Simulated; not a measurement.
**Calculated gradients around a point defect for KIO3 with a K vacancy**

Defect: a K vacancy, cell charge -1, 19 atoms; a supercell of KIO3 (space group R3m) built from an entry of the Crystallography Open Database (COD), with the ions relaxed around the defect (PBE).

Space group R3m:H (No. 160); a = 12.6792, c = 7.9242 Å, γ = 120.00°.

| site | Wyckoff | site symmetry | x | y | z |
| --- | --- | --- | --- | --- | --- |
| K | 9b | .m | 0.1639 | 0.8361 | 0.3365 |
| I4 | 3a | 3m | 0.0000 | 0.0000 | 0.5110 |
| I5 | 9b | .m | 0.8323 | 0.1677 | 0.1712 |
| O8 | 9b | .m | 0.1496 | 0.0748 | 0.4050 |
| O9 | 18c | 1 | 0.6498 | 0.5779 | 0.4034 |
| O10 | 9b | .m | 0.8093 | 0.9046 | 0.7136 |

One atom of each set is listed; the run and its k-mesh use a cell of 19 atoms with edges of 7.78, 7.78, 7.78 Å.

The vacancy sits at fractional position (0.0000, 0.0000, 0.0093).

The numbers come from a DFT calculation (PBE, plane waves and PAW, scalar-relativistic, 420 eV cutoff, Γ-centred 3×3×3 k-points, Fermi–Dirac smearing 0.01 eV, cell charge -1).

Conventions: |V_zz| ≥ |V_yy| ≥ |V_xx|, η = (V_xx − V_yy)/V_zz, C_Q = eQV_zz/h.

Moments used: Q(17O) = -25.58 mb; Q(127I) = -688.2 mb; Q(39K) = 60.30 mb.

The last gradient column comes from a run on the pure host: its own cell of 5 atoms at the same lattice, PBE, 4×4×4 k-points, ions relaxed with PBE. Small differences can come from the two k-meshes.

(1) List the sites by distance from the defect with their parameters.

Results:

(1) The run is not spin-polarised.

```tsv
site	atoms alike	distance (Å)	to the next image (Å)	V_zz (10²¹ V/m²)	η	C_Q (MHz)	V_zz (η) in the pure host
O10	3	3.14	5.23	14.39	0.07	-8.90	13.82 (0.06)
O9	6	3.25	5.15	13.97	0.06	-8.64	13.82 (0.06)
O8	3	3.54	5.06	14.05	0.10	-8.69	13.82 (0.06)
I5	3	3.88	3.90	-48.1	0.00	800	-48.7 (0.00)
I4	1	3.95	3.98	-48.5	0.00	807	-48.7 (0.00)
K	3	4.44	4.59	0.22	0.13	0.319	0.22 (0.00)
```

Against the pure host, among the host's own atoms, the gradient tensor moves most on I5 at 3.88 Å, by 3.15 along its most changed direction (V_zz from -48.7 to -48.1); on K, the farthest listed (4.44 Å), it moves by 0.12.

The defect repeats with the cell of 19 atoms, so it feels its images. I5, I4 and K lie about as near to a second image as to the first, so V_zz and η there (zeros too) aren't those beside a lone defect. A uniform background compensates the cell's charge. Without spin–orbit coupling the gradients at and beside I can be off by some per cent, at some sites by more.

The relaxation (6 steps) took 2.4 min of wall time (2.4 min of CPU time) and 0.71 GiB at its peak, on 1 thread of Arm Neoverse V1 (aarch64; 8 cores open to the job, memory cap 2.5 GiB, no GPU), a shared host with a load of 0.7 a core.
